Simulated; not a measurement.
## SrCo2As2: the effect of fixed moment

The system is SrCo2As2.

```
Sr As Co
1.0
    -1.99076    1.99076    5.72436
     1.99076   -1.99076    5.72436
     1.99076    1.99076   -5.72436
Sr As Co
1 2 2
Direct
  0.00000 0.00000 0.00000
  0.64865 0.64865 0.00000
  0.35135 0.35135 0.00000
  0.25000 0.75000 0.50000
  0.75000 0.25000 0.50000
```

The cell is a database's computed one.

Alike in all runs:

```yaml
Program: an electronic-structure code
Task: single point
Functional: PBEsol
Potentials_or_basis: built-in PAW
Cutoff: "420 eV (not typed: the program's choice for these potentials)"
k_mesh: 8 × 8 × 8
Occupations: fermi-dirac, width 0.05 eV
```

| fixed moment | spin | starting moments | energy over the lowest run (meV/atom) | pressure (GPa) | largest force (eV/Å) |
| --- | --- | --- | --- | --- | --- |
| 0 | collinear spin, program default start | - | 14.7 | -2.9 | 0.27 |
| 1 | collinear spin, ferromagnetic start | [0.0, 0.0, 0.0, 0.5, 0.5] μB | 0.0 | -2.6 | 0.28 |
| 2 | collinear spin, ferromagnetic start | [0.0, 0.0, 0.0, 1.0, 1.0] μB | 16.7 | -1.9 | 0.22 |
| 3 | collinear spin, ferromagnetic start | [0.0, 0.0, 0.0, 1.5, 1.5] μB | 81.5 | -0.4 | 0.52 |
| 4 | collinear spin, ferromagnetic start | [0.0, 0.0, 0.0, 2.0, 2.0] μB | 181.6 | 1.9 | 0.96 |
| 5 | collinear spin, ferromagnetic start | [0.0, 0.0, 0.0, 2.5, 2.5] μB | 329.0 | 4.8 | 1.43 |
| 6 | collinear spin, ferromagnetic start | [0.0, 0.0, 0.0, 3.0, 3.0] μB | 552.5 | 8.4 | 1.90 |
| 8 | collinear spin, ferromagnetic start | [0.0, 0.0, 0.0, 4.0, 4.0] μB | ? | ? | ? |

Problem. What does the run with fixed moment 8 give?

Solution. Energy over the lowest run 1329.4 meV/atom; pressure 15.8 GPa; largest force 2.30 eV/Å.

Worked out: A parabola through the other rows of the energy over the lowest run, of slope 315 meV/atom per unit of fixed moment there, extrapolates to 1081.8 meV/atom, against the run's 1329.4. A parabola through the other rows of the pressure, of slope 5.34 GPa per unit of fixed moment there, extrapolates to 17.7 GPa, against the run's 15.8. A parabola through the other rows of the largest force, of slope 0.906 eV/Å per unit of fixed moment there, extrapolates to 3.52 eV/Å, against the run's 2.30.

Caveats: the total moment is fixed, so each spin has its own Fermi level; the PAW data sets come from PBE, with cores solved anew for the run's functional, which leaves a small shift of forces and pressure; the thresholds are loose for stress; forces of over 1 eV/Å show positions far from the minimum, so gaps and moduli don't describe the material at rest (some runs).

Cost: 8 timed runs behind this (PBEsol single point; inputs of 5 atoms) took 16 to 23 s of wall time each (median 19 s), on 2 threads of Intel Xeon Platinum 8259CL (Skylake/Cascade Lake). Launch command: `dft run input.yaml --threads 2 --pin off --max-ram 5632MiB --backend cpu --events-out ev --progress --plain --runs-dir out`. The hosts were shared, and the program was a development build.
